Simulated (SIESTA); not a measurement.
In2Au:

```xyz
3
Lattice="0.0000 3.2510 3.2510 3.2510 0.0000 3.2510 3.2510 3.2510 0.0000" Properties=species:S:1:pos:R:3 pbc="T T T"
Au    0.0000    0.0000    0.0000
In    4.8765    4.8765    4.8765
In    1.6255    1.6255    1.6255
```

```yaml
Program: SIESTA 5.4.2
Task: single point
Functional: PBE
Potentials_or_basis: PseudoDojo 0.4 standard (PBE files)
Basis: DZP (energy shift 0.003 Ry; two zetas on semicore shells)
Grid_cutoff: 800 Ry
Energy_shift: 0.003 Ry
k_mesh: 7 × 7 × 7
Occupations: fermi-dirac, width 0.05 eV
Spin: no spin polarisation
```

On this cell: pressure 6.8 GPa; largest force zero by symmetry; band gap on the k mesh none (metal or under the smearing width).

The same run follows on a disturbed copy (atoms moved at random, drawn with an rms of 0.05 Å):

```
Au In
1.0
     0.00000    3.25100    3.25100
     3.25100    0.00000    3.25100
     3.25100    3.25100    0.00000
Au In
1 2
Direct
  0.00389 0.00091 0.00523
  0.74586 0.76692 0.74281
  0.24729 0.24960 0.23844
```

What does the disturbed cell give?

The energy (extrapolated to zero smearing) moves by +12.0 meV/atom; pressure 7.2 GPa; largest force 0.606 eV/Å; band gap on the k mesh none (metal or under the smearing width).

Forces on the atoms (eV/Å):
```
Au  -0.236 -0.552 -0.080
In  -0.135  0.219 -0.172
In   0.371  0.332  0.252
```

Stress tensor (GPa, compression positive):
```
7.30 0.96 0.19
0.96 7.02 1.12
0.19 1.12 7.29
```

Caveats: short orbitals over semicore shells can move pressures by several GPa; the basis of atomic orbitals isn't converged, which shifts pressures, moduli and gaps.

Run times: of two timed runs behind this (PBE single point; inputs of 3 atoms), the shorter took 99 s of wall time and the longer 1.7 min, on one thread of Intel Xeon 6975P-C (Granite Rapids). Launch command of the longer: `siesta < In2Au.fdf > In2Au.out 2>&1`. The hosts were shared with other jobs.
